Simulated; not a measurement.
The calculation used DFT PBE, scalar-relativistic, plane waves, PAW, and for the lanthanide a 4f-in-core norm-conserving potential. All cells share a 770 eV cutoff and Γ-centred k meshes spaced at most about 0.3 Å⁻¹ (about 0.25 or finer for metals, 2π included). No spin polarisation.

All energies are static (0 K, no zero-point motion).

Question: Order these relaxed structures of ErB2 by energy, lowest first, with the energy over the lowest of them.
1.

```
Er B
1.0
     3.26793    0.00000    0.00000
    -1.63396    2.83011    0.00000
     0.00000    0.00000    3.78959
Er B
1 2
Cartesian
  0.0000 0.0000 0.0000
  0.0000 1.8867 1.8948
  1.6340 0.9434 1.8948
```

2.

```
Er B
1.0
    -2.54091    2.54091    1.58464
     2.54091   -2.54091    1.58464
     2.54091    2.54091   -1.58464
Er B
1 2
Direct
  0.00000 0.00000 0.00000
  0.00000 0.50000 0.50000
  0.50000 0.00000 0.50000
```

Answer: 1 (0 meV/atom), 2 (331 meV/atom). Forms: cell 1 AlB2 type, P6/mmm; cell 2 I4/mmm. Counting B atoms around Er (those within 1.25 times the shortest such distance or 1.15 times the sum of covalent radii, 1.27 where that leaves under three; a plus sign parts nearer from farther groups): cell 1 has Er 12; cell 2 has Er 4+8. Cell 1 holds B–B nets (shortest 1.89 Å); cell 2 holds B–B chains (shortest 1.58 Å). Origin: cell 1, reached from a cell as deposited in COD, among other starts; cell 2, invented.

Cells relaxed within their symmetry can be saddle points. Some structure types and database cells were kept out of the candidates from the start, so a known form may be missing.

The lanthanide is trivalent by construction, without f bands, f moments or other valences.
